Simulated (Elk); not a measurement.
Eigenvalues along a path: HfRu, speed of light × 3

```
Hf Ru
1.0
     3.23300    0.00000    0.00000
     0.00000    3.23300    0.00000
     0.00000    0.00000    3.23300
Hf Ru
1 1
Cartesian
  0.0000 0.0000 0.0000
  1.6165 1.6165 1.6165
```

The cell is entry 1538250 of the Crystallography Open Database, unrelaxed.

All numbers are PBE results (with spin–orbit coupling) from Elk 11.2.3 (with local patches), with a Γ-centred 10×10×10 k mesh, Fermi–Dirac smearing of 0.054 eV, R·Kmax = 7.5, lmax = 8, sphere radii Hf 2.60, Ru 2.42 bohr, no spin polarisation. Methods: all-electron APW+lo with Dirac cores.

This run: speed of light scaled by 3.

The speed of light is scaled for the sake of the experiment; factors under 1 make relativity stronger than in nature.

Elk adds spin–orbit coupling in a second variation, which leaves splittings of heavy p states low (gaps of thallium halides came out 0.2 eV above those of Dirac's equation). Elk's basis wasn't converged run by run.

Path points, in fractions of the reciprocal vectors: Γ (0.000, 0.000, 0.000), X (0.000, 0.500, 0.000), M (0.500, 0.500, 0.000), R (0.500, 0.500, 0.500). The distance column jumps between branches of the path. Levels in eV from the Fermi level; bands 17 to 54, counted from the lowest band of the run. The gap is zero.

```
# k(1/Å) point b17 b18 b19 b20 b21 b22 b23 b24 b25 b26 b27 b28 b29 b30 b31 b32 b33 b34 b35 b36 b37 b38 b39 b40 b41 b42 b43 b44 b45 b46 b47 b48 b49 b50 b51 b52 b53 b54
0.000 Γ -16.97 -16.97 -16.97 -16.97 -16.96 -16.96 -16.76 -16.76 -16.76 -16.76 -16.76 -16.76 -16.75 -16.75 -6.43 -6.43 -5.03 -5.03 -5.03 -5.03 -1.77 -1.77 -1.77 -1.77 -1.74 -1.74 1.79 1.79 1.79 1.79 5.22 5.22 5.22 5.22 5.27 5.27 8.96 8.96
0.194 - -16.97 -16.97 -16.97 -16.97 -16.96 -16.96 -16.76 -16.76 -16.76 -16.76 -16.76 -16.76 -16.75 -16.75 -6.22 -6.22 -4.93 -4.93 -4.86 -4.86 -1.78 -1.78 -1.77 -1.77 -1.70 -1.70 1.55 1.55 1.88 1.88 4.51 4.51 4.54 4.54 5.10 5.10 8.51 8.51
0.389 - -16.97 -16.97 -16.97 -16.97 -16.97 -16.97 -16.76 -16.76 -16.76 -16.76 -16.76 -16.76 -16.75 -16.75 -5.63 -5.63 -4.63 -4.63 -4.39 -4.39 -1.81 -1.81 -1.79 -1.79 -1.53 -1.53 0.91 0.91 2.10 2.10 3.26 3.26 3.30 3.30 4.74 4.74 7.33 7.33
0.583 - -16.97 -16.97 -16.97 -16.97 -16.97 -16.97 -16.76 -16.76 -16.76 -16.76 -16.76 -16.76 -16.75 -16.75 -4.78 -4.78 -4.15 -4.15 -3.78 -3.78 -1.83 -1.83 -1.81 -1.81 -1.30 -1.30 0.05 0.05 2.15 2.15 2.18 2.18 2.21 2.21 4.28 4.28 6.36 6.36
0.777 - -16.97 -16.97 -16.97 -16.97 -16.97 -16.97 -16.77 -16.77 -16.76 -16.76 -16.76 -16.76 -16.75 -16.75 -3.88 -3.88 -3.60 -3.60 -3.30 -3.30 -1.81 -1.81 -1.79 -1.79 -1.10 -1.10 -0.80 -0.80 1.43 1.43 1.46 1.46 1.79 1.79 3.86 3.86 6.18 6.18
0.972 X -16.97 -16.97 -16.97 -16.97 -16.97 -16.97 -16.77 -16.77 -16.77 -16.77 -16.76 -16.76 -16.75 -16.75 -3.39 -3.39 -3.29 -3.29 -3.19 -3.19 -1.80 -1.80 -1.77 -1.77 -1.22 -1.22 -1.01 -1.01 1.16 1.16 1.19 1.19 1.48 1.48 3.71 3.71 6.31 6.31
1.166 - -16.97 -16.97 -16.97 -16.97 -16.97 -16.97 -16.77 -16.77 -16.76 -16.76 -16.76 -16.76 -16.75 -16.75 -3.53 -3.53 -3.37 -3.37 -3.12 -3.12 -1.96 -1.96 -1.81 -1.81 -1.43 -1.43 -0.61 -0.61 0.83 0.83 1.76 1.76 2.00 2.00 3.91 3.91 6.33 6.33
1.360 - -16.97 -16.97 -16.97 -16.97 -16.96 -16.96 -16.77 -16.77 -16.76 -16.76 -16.76 -16.76 -16.75 -16.75 -3.97 -3.97 -3.86 -3.86 -2.54 -2.54 -2.39 -2.39 -2.16 -2.16 -1.17 -1.17 0.39 0.39 0.60 0.60 2.55 2.55 2.86 2.86 4.34 4.34 6.30 6.30
1.555 - -16.97 -16.97 -16.97 -16.97 -16.96 -16.96 -16.77 -16.77 -16.76 -16.76 -16.76 -16.76 -16.75 -16.75 -4.46 -4.46 -4.34 -4.34 -2.84 -2.84 -2.76 -2.76 -1.63 -1.63 -0.02 -0.02 0.53 0.53 1.42 1.42 2.72 2.72 4.00 4.00 4.80 4.80 6.12 6.12
1.749 - -16.97 -16.97 -16.97 -16.97 -16.96 -16.96 -16.77 -16.77 -16.76 -16.76 -16.75 -16.75 -16.75 -16.75 -4.81 -4.81 -4.67 -4.67 -3.17 -3.17 -3.15 -3.15 -0.61 -0.61 0.57 0.57 1.21 1.21 2.24 2.24 2.33 2.33 4.89 4.89 5.12 5.12 5.76 5.76
1.943 M -16.97 -16.97 -16.97 -16.97 -16.96 -16.96 -16.76 -16.76 -16.76 -16.76 -16.75 -16.75 -16.75 -16.75 -4.94 -4.94 -4.77 -4.77 -3.29 -3.29 -3.28 -3.28 -0.05 -0.05 0.73 0.73 1.84 1.84 1.90 1.90 2.53 2.53 5.25 5.25 5.26 5.26 5.57 5.57
2.172 - -16.97 -16.97 -16.97 -16.97 -16.96 -16.96 -16.77 -16.77 -16.76 -16.76 -16.75 -16.75 -16.75 -16.75 -4.79 -4.79 -4.62 -4.62 -3.19 -3.19 -3.04 -3.04 -0.73 -0.73 0.21 0.21 1.56 1.56 2.07 2.07 2.23 2.23 4.65 4.65 5.23 5.23 5.88 5.88
2.402 - -16.97 -16.97 -16.97 -16.97 -16.96 -16.96 -16.77 -16.77 -16.76 -16.76 -16.76 -16.76 -16.75 -16.75 -4.54 -4.54 -4.21 -4.21 -2.94 -2.94 -2.34 -2.34 -1.97 -1.97 -0.96 -0.96 1.14 1.14 1.60 1.60 2.12 2.12 3.43 3.43 5.18 5.18 6.76 6.76
2.631 - -16.97 -16.97 -16.97 -16.97 -16.96 -16.96 -16.76 -16.76 -16.76 -16.76 -16.76 -16.76 -16.75 -16.75 -4.64 -4.64 -4.09 -4.09 -3.19 -3.19 -2.56 -2.56 -1.81 -1.81 -1.53 -1.53 1.18 1.18 1.35 1.35 2.00 2.00 2.50 2.50 5.14 5.14 7.79 7.79
2.860 - -16.97 -16.97 -16.97 -16.97 -16.96 -16.96 -16.76 -16.76 -16.76 -16.76 -16.76 -16.76 -16.75 -16.75 -5.39 -5.39 -4.45 -4.45 -4.18 -4.18 -2.16 -2.16 -1.88 -1.88 -1.29 -1.29 1.28 1.28 1.88 1.88 2.50 2.50 2.80 2.80 5.14 5.14 8.57 8.57
3.089 - -16.97 -16.97 -16.97 -16.97 -16.96 -16.96 -16.76 -16.76 -16.76 -16.76 -16.76 -16.76 -16.75 -16.75 -6.14 -6.14 -4.87 -4.87 -4.81 -4.81 -1.87 -1.87 -1.78 -1.78 -1.59 -1.59 1.60 1.60 1.81 1.81 4.20 4.20 4.24 4.24 5.20 5.20 8.96 8.96
3.318 Γ -16.97 -16.97 -16.97 -16.97 -16.96 -16.96 -16.76 -16.76 -16.76 -16.76 -16.76 -16.76 -16.75 -16.75 -6.43 -6.43 -5.03 -5.03 -5.03 -5.03 -1.77 -1.77 -1.77 -1.77 -1.74 -1.74 1.79 1.79 1.79 1.79 5.22 5.22 5.22 5.22 5.27 5.27 8.96 8.96
3.558 - -16.97 -16.97 -16.97 -16.97 -16.96 -16.96 -16.76 -16.76 -16.76 -16.76 -16.76 -16.76 -16.75 -16.75 -6.12 -6.12 -4.82 -4.82 -4.82 -4.82 -1.86 -1.86 -1.84 -1.84 -1.55 -1.55 1.70 1.70 1.70 1.70 3.82 3.82 4.80 4.80 4.82 4.82 9.46 9.46
3.799 - -16.97 -16.97 -16.97 -16.97 -16.96 -16.96 -16.76 -16.76 -16.76 -16.76 -16.76 -16.76 -16.76 -16.76 -5.28 -5.28 -4.24 -4.24 -4.24 -4.24 -2.15 -2.15 -2.15 -2.15 -1.32 -1.32 1.62 1.62 1.63 1.63 2.17 2.17 3.92 3.92 3.92 3.92 10.35 10.35
4.039 - -16.97 -16.97 -16.97 -16.97 -16.96 -16.96 -16.76 -16.76 -16.76 -16.76 -16.76 -16.76 -16.76 -16.76 -4.17 -4.17 -3.45 -3.45 -3.44 -3.44 -2.57 -2.57 -2.57 -2.57 -2.16 -2.16 1.78 1.78 1.79 1.79 2.66 2.66 3.07 3.07 3.08 3.08 11.04 11.04
4.279 - -16.97 -16.97 -16.97 -16.97 -16.96 -16.96 -16.77 -16.77 -16.76 -16.76 -16.76 -16.76 -16.76 -16.76 -3.36 -3.36 -2.93 -2.93 -2.93 -2.93 -2.86 -2.86 -2.66 -2.66 -2.65 -2.65 1.63 1.63 1.63 1.63 3.04 3.04 3.05 3.05 4.60 4.60 11.00 11.00
4.520 - -16.97 -16.97 -16.97 -16.97 -16.96 -16.96 -16.77 -16.77 -16.76 -16.76 -16.76 -16.76 -16.75 -16.75 -3.62 -3.62 -3.03 -3.03 -3.01 -3.01 -2.16 -2.16 -2.15 -2.15 -2.07 -2.07 0.90 0.90 0.90 0.90 4.05 4.05 4.06 4.06 6.84 6.84 10.14 10.14
4.760 - -16.97 -16.97 -16.97 -16.97 -16.96 -16.96 -16.77 -16.77 -16.76 -16.76 -16.76 -16.76 -16.75 -16.75 -3.26 -3.26 -2.91 -2.91 -2.89 -2.89 -1.95 -1.95 -1.94 -1.94 -1.76 -1.76 0.28 0.28 0.28 0.28 5.21 5.21 5.21 5.21 8.46 8.46 9.00 9.00
5.001 R -16.97 -16.97 -16.97 -16.97 -16.96 -16.96 -16.77 -16.77 -16.75 -16.75 -16.75 -16.75 -16.75 -16.75 -2.81 -2.81 -2.77 -2.77 -2.77 -2.77 -1.94 -1.94 -1.93 -1.93 -1.93 -1.93 0.04 0.04 0.04 0.04 5.77 5.77 5.77 5.77 7.88 7.88 10.15 10.15
5.230 - -16.97 -16.97 -16.97 -16.97 -16.96 -16.96 -16.77 -16.77 -16.76 -16.76 -16.76 -16.76 -16.75 -16.75 -3.17 -3.17 -3.07 -3.07 -2.81 -2.81 -2.19 -2.19 -1.88 -1.88 -1.52 -1.52 0.13 0.13 0.32 0.32 5.05 5.05 5.48 5.48 8.45 8.45 9.47 9.47
5.459 - -16.97 -16.97 -16.97 -16.97 -16.96 -16.96 -16.77 -16.77 -16.76 -16.76 -16.76 -16.76 -16.75 -16.75 -3.59 -3.59 -3.46 -3.46 -2.84 -2.84 -2.63 -2.63 -1.94 -1.94 -1.03 -1.03 0.38 0.38 0.86 0.86 3.65 3.65 4.91 4.91 8.03 8.03 8.51 8.51
5.688 - -16.97 -16.97 -16.97 -16.97 -16.96 -16.96 -16.77 -16.77 -16.76 -16.76 -16.76 -16.76 -16.75 -16.75 -3.76 -3.76 -3.59 -3.59 -3.00 -3.00 -2.82 -2.82 -2.10 -2.10 -0.93 -0.93 0.65 0.65 1.24 1.24 2.14 2.14 4.56 4.56 6.24 6.24 7.50 7.50
5.917 - -16.97 -16.97 -16.97 -16.97 -16.97 -16.97 -16.77 -16.77 -16.76 -16.76 -16.76 -16.76 -16.75 -16.75 -3.64 -3.64 -3.48 -3.48 -3.20 -3.20 -2.64 -2.64 -2.06 -2.06 -1.22 -1.22 0.73 0.73 0.89 0.89 1.34 1.34 4.32 4.32 4.37 4.37 6.66 6.66
6.146 - -16.97 -16.97 -16.97 -16.97 -16.97 -16.97 -16.77 -16.77 -16.76 -16.76 -16.76 -16.76 -16.75 -16.75 -3.39 -3.39 -3.36 -3.36 -3.27 -3.27 -2.24 -2.24 -1.60 -1.60 -1.53 -1.53 -0.48 -0.48 1.04 1.04 1.24 1.24 2.52 2.52 3.96 3.96 6.35 6.35
6.375 X -16.97 -16.97 -16.97 -16.97 -16.97 -16.97 -16.77 -16.77 -16.77 -16.77 -16.76 -16.76 -16.75 -16.75 -3.39 -3.39 -3.29 -3.29 -3.19 -3.19 -1.80 -1.80 -1.77 -1.77 -1.22 -1.22 -1.01 -1.01 1.16 1.16 1.19 1.19 1.48 1.48 3.71 3.71 6.31 6.31
7.749 R -16.97 -16.97 -16.97 -16.97 -16.96 -16.96 -16.77 -16.77 -16.75 -16.75 -16.75 -16.75 -16.75 -16.75 -2.81 -2.81 -2.77 -2.77 -2.77 -2.77 -1.94 -1.94 -1.93 -1.93 -1.93 -1.93 0.04 0.04 0.04 0.04 5.77 5.77 5.77 5.77 7.88 7.88 10.15 10.15
7.992 - -16.97 -16.97 -16.97 -16.97 -16.96 -16.96 -16.77 -16.77 -16.76 -16.76 -16.75 -16.75 -16.75 -16.75 -3.08 -3.08 -3.03 -3.03 -3.02 -3.02 -2.65 -2.65 -1.38 -1.38 -1.37 -1.37 0.02 0.02 0.35 0.35 4.83 4.83 5.74 5.74 8.52 8.52 9.42 9.42
8.235 - -16.97 -16.97 -16.97 -16.97 -16.96 -16.96 -16.77 -16.77 -16.76 -16.76 -16.75 -16.75 -16.75 -16.75 -3.80 -3.80 -3.77 -3.77 -3.23 -3.23 -3.23 -3.23 -0.27 -0.27 -0.24 -0.24 -0.01 -0.01 0.65 0.65 3.55 3.55 5.66 5.66 7.84 7.84 7.89 7.89
8.478 - -16.97 -16.97 -16.97 -16.97 -16.96 -16.96 -16.76 -16.76 -16.76 -16.76 -16.75 -16.75 -16.75 -16.75 -4.64 -4.64 -4.48 -4.48 -3.28 -3.28 -3.28 -3.28 -0.03 -0.03 0.73 0.73 1.04 1.04 1.09 1.09 2.77 2.77 5.59 5.59 6.16 6.16 6.19 6.19
8.721 M -16.97 -16.97 -16.97 -16.97 -16.96 -16.96 -16.76 -16.76 -16.76 -16.76 -16.75 -16.75 -16.75 -16.75 -4.94 -4.94 -4.77 -4.77 -3.29 -3.29 -3.28 -3.28 -0.05 -0.05 0.73 0.73 1.84 1.84 1.90 1.90 2.53 2.53 5.25 5.25 5.26 5.26 5.57 5.57
```

Cost: the Elk run behind this (2 atoms in its input) needed 8.6 min of wall time on one thread of Intel Xeon Platinum 8259CL (Skylake/Cascade Lake). The command was `OMP_NUM_THREADS=1 elk`. The host was shared with other jobs.
